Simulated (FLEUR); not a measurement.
NbAgO3 under changes of volume

One of the cells (13.032 Å³/atom); the others are scaled copies at fixed shape and fractional positions:

```
Ag Nb O
1.0
     4.02399    0.00000    0.00000
     0.00000    4.02399    0.00000
     0.00000    0.00000    4.02399
Ag Nb O
1 1 3
Direct
  0.50000 0.50000 0.50000
  0.00000 0.00000 0.00000
  0.00000 0.00000 0.50000
  0.00000 0.50000 0.00000
  0.50000 0.00000 0.00000
```

The cell comes from a database or a generator and needn't be the stable form of this composition.

* Program: FLEUR MaX-R8.1 (later development tree)
* Functional: PBEsol
* Potentials or basis: all-electron
* Basis: FLAPW
* Kmax: 5.33 1/bohr
* k mesh: 7 × 7 × 7
* Occupations: fermi-dirac, width 0.05 eV
* Spin: no spin polarisation

| volume (Å³/atom) | energy over the lowest point (meV/atom) | gap on the mesh (eV) |
| --- | --- | --- |
| 12.250 | 0.00 | 1.49 |
| 12.510 | 1.80 | 1.46 |
| 12.771 | 9.83 | 1.43 |
| 13.032 | 24.05 | 1.40 |
| 13.292 | ? | ? |
| 13.553 | 67.25 | 1.34 |
| 13.814 | 95.39 | 1.31 |

Problem. What does the run at 13.292 Å³/atom give?

Solution. Energy over the lowest point 43.18 meV/atom; gap on the mesh 1.37 eV.

Worked out: A Birch-Murnaghan fit of order 3 (a polynomial in V^(-2/3)) to the other rows has its minimum at 12.32 Å³/atom with B0 = V·E''(V) = 206 GPa and B' = 4.3. It gives 43.25 meV/atom at 13.292 Å³/atom, against the run's 43.18. A straight line through the other rows of the gap, of slope -1.5 eV per unit of ln V, gives 1.37 eV, against the run's 1.37.

Energies are extrapolated to zero smearing.

Caveats: an odd mesh through Γ misses points on the zone boundary, where band edges often lie. Spin-orbit coupling on Ag, Nb is left out.

Time and hardware: 7 timed runs behind this (PBEsol equation of state; inputs of 5 atoms) needed 43 to 57 s of wall time each (median 52 s), on 4 MPI ranks of AMD EPYC 9R45 (Zen 5). Launch command: `inpgen -f crystal.txt -profile fastHighL; mpirun -n 4 fleur_MPI -pe_per_kpt 1`. The hosts were shared with other jobs.
